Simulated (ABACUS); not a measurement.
The system is ScAs.

```
CELL_PARAMETERS angstrom
0.00000 2.73200 2.73200
2.73200 0.00000 2.73200
2.73200 2.73200 0.00000
ATOMIC_POSITIONS crystal
As 0.50000 0.50000 0.50000
Sc 0.00000 0.00000 0.00000
```

| Item | Value |
| --- | --- |
| Program | ABACUS 3.10.1 |
| Task | single point |
| Functional | PBE |
| Potentials or basis | PseudoDojo NC SR 0.4.1 PBE standard |
| Cutoff | 1143 eV |
| Density cutoff | 4572 eV |
| Basis | plane waves |
| k mesh | 8 × 8 × 8 |
| Occupations | fermi-dirac, width 0.05 eV |
| Spin | no spin polarisation |

On this cell: pressure 1.0 GPa; largest force zero by symmetry; band gap on the k mesh none (metal or under the smearing width).

The same run follows on a disturbed copy (atoms moved at random, drawn with an rms of 0.05 Å):

```
As Sc
1.0
     0.00000    2.73200    2.73200
     2.73200    0.00000    2.73200
     2.73200    2.73200    0.00000
As Sc
1 1
Direct
  0.48742 0.50239 0.50138
  0.01640 0.99181 0.99242
```

**Question.** What does the disturbed cell give?

**Answer.** The energy (extrapolated to zero smearing) moves by +12.3 meV/atom; pressure 1.3 GPa; largest force 0.532 eV/Å; band gap on the k mesh none (metal or under the smearing width).

Forces in eV/Å, atoms in the order of the input:
```
As  -0.311  0.318  0.292
Sc   0.311 -0.318 -0.292
```

Stress tensor (GPa, compression positive):
```
 1.31  0.15  0.14
 0.15  1.32 -0.15
 0.14 -0.15  1.27
```

Cost: of two timed runs behind this (PBE single point; inputs of 2 atoms), the shorter needed 12 s of wall time and the longer 55 s, on 4 MPI ranks of Intel Xeon 6975P-C (Granite Rapids). Launch command: `OMP_NUM_THREADS=1 mpirun -np 4 abacus > log`. The hosts were shared with other jobs.
